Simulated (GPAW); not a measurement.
Sn2Ir:

```
Ir Sn
1.0
     0.00000    3.16900    3.16900
     3.16900    0.00000    3.16900
     3.16900    3.16900    0.00000
Ir Sn
1 2
Direct
  0.00000 0.00000 0.00000
  0.75000 0.75000 0.75000
  0.25000 0.25000 0.25000
```

| Quantity | Value |
| --- | --- |
| Program | GPAW 26.7.0 |
| Task | relaxation of cell and atoms |
| Functional | PBEsol |
| Dispersion | D3(BJ) |
| Potentials or basis | PAW data sets generated in the run's folder for this functional |
| Cutoff | 600 eV |
| Basis | pw |
| k mesh | 7 × 7 × 7 |
| Occupations | fermi-dirac, width 0.05 eV |
| Spin | no spin polarisation |

At the start: pressure -4.2 GPa; volume 21.22 Å³/atom.

Question: Where does the relaxation end?

Answer: Over 4 steps the energy falls by 9.1 meV/atom and the volume is 20.56 Å³/atom (-3.1 %); space group Fm-3m (No. 225, to 0.05 Å).

Step by step:
| step | energy change (eV) | largest force (eV/Å) | pressure (GPa) | volume (Å³) |
| --- | --- | --- | --- | --- |
| 1 | 0.0000 | 0.0000 | -4.18 | 63.65 |
| 2 | -0.0118 | 0.0000 | -3.21 | 63.15 |
| 3 | -0.0271 | 0.0000 | 0.25 | 61.57 |
| 4 | -0.0272 | 0.0000 | -0.01 | 61.68 |

Final structure:
```xyz
3
Lattice="0.0000 3.1360 3.1360 3.1360 0.0000 3.1360 3.1360 3.1360 0.0000" Properties=species:S:1:pos:R:3 pbc="T T T"
Ir    0.0000    0.0000    0.0000
Sn    4.7040    4.7040    4.7040
Sn    1.5680    1.5680    1.5680
```

Caveat: the real-space grid changes only in steps as the cell moves; pairwise dispersion overbinds metals, which lowers pressure and volume.

The PBEsol+D3(BJ) cell relaxation behind this (3 atoms in its input) needed 2.4 min on one thread of Arm Neoverse V1. The host was shared, so the time is rough.
